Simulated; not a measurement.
Contact densities of NbRh3 against volume

```
Nb Rh
1.0
     3.85700    0.00000    0.00000
     0.00000    3.85700    0.00000
     0.00000    0.00000    3.85700
Nb Rh
1 3
Direct
  0.00000 0.00000 0.00000
  0.00000 0.50000 0.50000
  0.50000 0.00000 0.50000
  0.50000 0.50000 0.00000
```

Atom numbers follow the list: Nb1, Rh2, Rh3, Rh4.

Conventional cell: a = 3.857 Å, b = 3.857 Å, c = 3.857 Å, α = 90.00°, β = 90.00°, γ = 90.00°. Around Nb (atom 1) lie 12 Rh at 2.73 Å. Rh (atom 2) is surrounded by 4 Nb at 2.73 Å and 8 Rh at 2.73 Å.

The geometry is COD entry 1539040, unchecked; take it as a test cell.

All numbers below come from DFT, LDA, all-electron PAW with datasets made for the crystal, scalar-relativistic.

The runs use a Γ-centred 9×9×9 k mesh, Fermi–Dirac smearing of 0.05 eV, cutoff 280 eV (chosen by the program for this cell), no spin polarisation.

The contact density is the mean electron density over the nuclear volume; its changes follow the s electrons' response to bonding and compression. Changes below are taken from the unscaled cell, where it is 538645 e/Å³ at Nb1, 786636 e/Å³ at Rh2.

Volumes at which the program chose other datasets or cutoffs are left out.

The datasets are made afresh for each cell, so very small changes are uncertain.

(1) Does compression raise or lower the contact density at Nb1?

(2) Tabulate the changes with volume.

## Answers

(1) It raises it, by 2.66 e/Å³ over the whole range.

(2) 
```csv
V/V(cell),P (GPa),Δρ(0) Nb1 (e/Å³),Δρ(0) Rh2 (e/Å³)
0.9900,-5.3,0.39,0.94
1.0000,-8.0,0.00,0.00
1.0100,-10.6,-0.39,-0.92
1.0200,-12.9,-0.78,-1.84
1.0400,-17.3,-1.53,-3.63
1.0600,-21.2,-2.27,-5.37
```

Run times: 6 timed runs behind this (inputs of 4 atoms) took 23 to 76 s of wall time each (median 25 s), on one thread of Arm Neoverse V2. Launch command: `dft run input.yaml --threads 1 --pin off --max-ram 4096MiB --backend cpu --events-out ev --progress --plain --runs-dir out`. The hosts were shared, and the program was a development build.
